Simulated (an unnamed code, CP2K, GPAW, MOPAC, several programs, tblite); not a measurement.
Many methods on one cell: BaCuSF (P4/nmm)

BaCuSF (P4/nmm) from a database structure, relaxed with r2SCAN in the unnamed code, was computed with several methods. The symmetry is P4/nmm (No. 129, tetragonal); a = 4.092 Å, c = 9.070 Å in the conventional setting, 18.99 Å³ an atom. Around Ba lie 4 F at 2.61 Å and 4 S at 3.31 Å; around Cu lie 4 S at 2.42 Å; around S lie 4 Cu at 2.42 Å and 4 Ba at 3.31 Å; around F lie 4 Ba at 2.61 Å. Spin-unpolarised throughout; all numbers are computed.

```xyz
8
Lattice="4.0922 0.0000 0.0000 0.0000 4.0922 0.0000 0.0000 0.0000 9.0703" Properties=species:S:1:pos:R:3 pbc="T T T"
Ba    0.0000    2.0461    7.4460
Ba    2.0461    0.0000    1.6242
Cu    2.0461    2.0461    4.5351
Cu    0.0000    0.0000    4.5351
S     0.0000    2.0461    3.2356
S     2.0461    0.0000    5.8347
F     2.0461    2.0461    0.0000
F     0.0000    0.0000    0.0000
```

Gaps and times are for a single point on this cell; volume and bulk modulus come from each method's own relaxation or energy curve at fixed shape, which is too stiff where a cell has free coordinates or axes. Times are rough, from shared hosts (Arm Neoverse V1), and each method has its own mesh and cell size. A dagger marks a closed or tiny gap in a crystal that DFT finds insulating: a failure of the method or a wrong SCF state. A double dagger marks a value from a curve with shape and coordinates held. PM6 (MOPAC), PM7 (MOPAC), GFN2-xTB (tblite) treat a cluster of cells at its zone centre, which samples few k points: where these miss a band edge, the gap comes out too large for that reason alone. Gaps from k meshes are read at a limited set of points (mesh, symmetry points, PBE's band edges), so each method's own least gap may be somewhat smaller. xTB and the PM methods were fitted mostly to molecules, and can miss a solid's gap by electronvolts. Minimal bases can be far off for gaps. GLLB-SC's gap includes the derivative discontinuity. d marks a direct gap, i an indirect one (no mark: not told apart), a dash a value that wasn't computed or didn't pass its checks.

```csv
method,kind,gap (eV),own volume (Å³/atom),bulk modulus (GPa),atoms computed,processor time
"light PBE (260 eV, its own mesh)",light plane-wave,1.70 d,–,–,8,2.8 s
GFN2-xTB (tblite),tight binding,0.00†,–,–,32,
PM7 (MOPAC),semi-empirical,3.80,–,–,32,
PBE,semilocal,1.59 d,19.34,66‡,8,22 s
PM6 (MOPAC),semi-empirical,4.01,–,–,32,
PBE/SZV (CP2K),small basis,0.00†,–,–,8,
r2SCAN,semilocal,1.86 d,18.99,73‡,8,45 s
GLLB-SC (GPAW),model potential,3.20,–,–,8,
PBE/DZVP (CP2K),small basis,1.79 d,19.82‡,63‡,8,
```

Against r2SCAN (1.86 eV) and with closed or daggered gaps left aside, the nearest gap at the points sampled is that of PBE/DZVP (CP2K) (-0.07 eV) and the farthest that of PM6 (MOPAC) (+2.15 eV). r2SCAN is only a yardstick of convenience: semilocal gaps usually lie below measured ones, which GLLB-SC and hybrids aim to mend.

Volumes against r2SCAN's: PBE +1.9 %.

Runs without a result: GFN1-xTB (tblite) (single point).

The runs are scalar-relativistic, without spin-orbit coupling.
